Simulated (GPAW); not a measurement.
Runs of GPAW 26.7.0 on CdSe (Cadmoselite). It takes space group P6_3mc (No. 186, hexagonal). The conventional cell has a = 4.300 Å, b = 4.300 Å, c = 7.020 Å, α = 90.00°, β = 90.00°, γ = 120.00°. Cd (site symmetry 3m) is surrounded by 4 Se at 2.61 to 2.70 Å. Se (site symmetry 3m) has 4 Cd at 2.61 to 2.70 Å as nearest neighbours. 

| task | level | potentials or basis | spin | cell | k mesh | band path | band points | spin axis theta (degrees) | spin axis phi (degrees) | soc after scf | gap on the mesh (eV) | pressure (GPa) | relaxed volume (Å³/atom) | largest force (eV/Å) |
| --- | --- | --- | --- | --- | --- | --- | --- | --- | --- | --- | --- | --- | --- | --- |
| band structure | PBEsol | PAW data sets generated in the run's folder for this functional, pw | off | as given | 7 × 7 × 4 | GMKGALHA,LM,KH | 80 | - | - | - | 0.57 | 0.0 | - | 0.27 |
| band structure | PBEsol | PAW data sets generated in the run's folder for this functional, pw | SOC, no magnetisation | as given | 7 × 7 × 4 | GMKGALHA,LM,KH | 80 | 0 | 0 | second variation | 0.45 | 0.0 | - | 0.27 |
| relaxation of cell and atoms | RPBE+D3 | the program's PAW data sets (release 1.2.1) made for this functional, pw | off | relaxed | 5 × 5 × 3 | - | - | - | - | - | 0.78 | 0.0 | 29.05 | 0.01 |
| relaxation of cell and atoms | revPBE+D3 | the program's PAW data sets (release 1.2.1) made for this functional, pw | off | relaxed to 2 GPa | 5 × 5 × 3 | - | - | - | - | - | (b) | 2.0 | - | - |
| relaxation of cell and atoms | TPSS+D4 | GPAW PAW data sets (gpaw-data 1.2.1), pw | off | relaxed | 5 × 5 × 3 | - | - | - | - | - | 0.90 | 0.0 | (a) | - |

Alike in all rows: cutoff (eV) 600; smearing fermi-dirac 0.05 eV.

Q: Estimate the missing entries.

A: (a) 27.85; (b) 0.89.

Caveats: the real-space grid changes only in steps as the cell moves (some runs); spin-orbit coupling was added after a scalar SCF, so levels and gaps hold it while energy, forces, pressure and moments don't (some runs); this program's spin-orbit splittings come out too wide for heavy elements (some runs); the PAW data sets were made with another functional, which shifts forces and pressure a little (some runs).

A k mesh can miss the band edges, and rows without SOC leave out spin-orbit coupling on Cd, Se.

Runs at the PBE level aren't shown here.

Wall-clock times with 4 atoms in the input: RPBE+D3 cell relaxation, 86 s; revPBE+D3 cell relaxation, 95 s; PBEsol band structure (2 runs), 2.9 to 3 min each; TPSS+D4 cell relaxation, 13 min. They ran on one thread of Arm Neoverse V2 or Intel Xeon Platinum 8488C (Sapphire Rapids). This isn't a like-for-like benchmark. The hosts were shared with other jobs, which can slow a run.
